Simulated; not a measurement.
A plane-wave DFT run (scalar-relativistic PAW potentials unless the input names others): input and command.

```yaml
crystal:
  lattice:
    - [3.3811288304, 0.0, 0.0]
    - [0.0, 3.3811288304, 0.0]
    - [0.0, 0.0, 4.9787421086]
  atoms:
    - { symbol: Na, position: [0.5, 0.5, 0.5] }
    - { symbol: Bi, position: [0.0, 0.0, 0.0] }
basis:
  ecutwfc: 420
kpoints:
  mp_grid: { grid: [12, 12, 10] }
hamiltonian:
  xc: pbesol
  pseudopotentials: { kind: nc }
scf:
  occupations: { method: gaussian, width: 0.1 }
  max_iter: 80
output:
  forces: true
  eigenvalues: true
  stress: true
magnetization:
  spin_polarized: true
  spin_orbit: true
```

```bash
dft run input.yaml --threads 1 --pin off --max-ram 1331MiB --backend cpu --events-out ev --progress --plain --runs-dir out
```

Q: What will the program do with this input?

A: The program refuses it, because of spin-orbit coupling on scalar files and without noncollinear: true (magnetization: not typed → {"spin_polarized": true, "spin_orbit": true}; hamiltonian.pseudopotentials: not typed → {"kind": "nc"}). Without those keys it is accepted.

Abridged log:
```
Error: 2 input errors — fix all and re-run
  1. inconsistent input (magnetization.spin_orbit, magnetization.noncollinear): true requires noncollinear: true — spin–orbit coupling acts on 2-spinor wavefunctions; set both flags
  2. inconsistent input (magnetization.spin_orbit, hamiltonian.pseudopotentials.kind): true requires a fully-relativistic hamiltonian.pseudopotentials.kind (nc_fr or paw_fr), or kind: all_electron without datasets and paw, which then solves Dirac's equation on LAPW. paw_fr resolves this project's PAW files (source: dft) by j as it reads them
```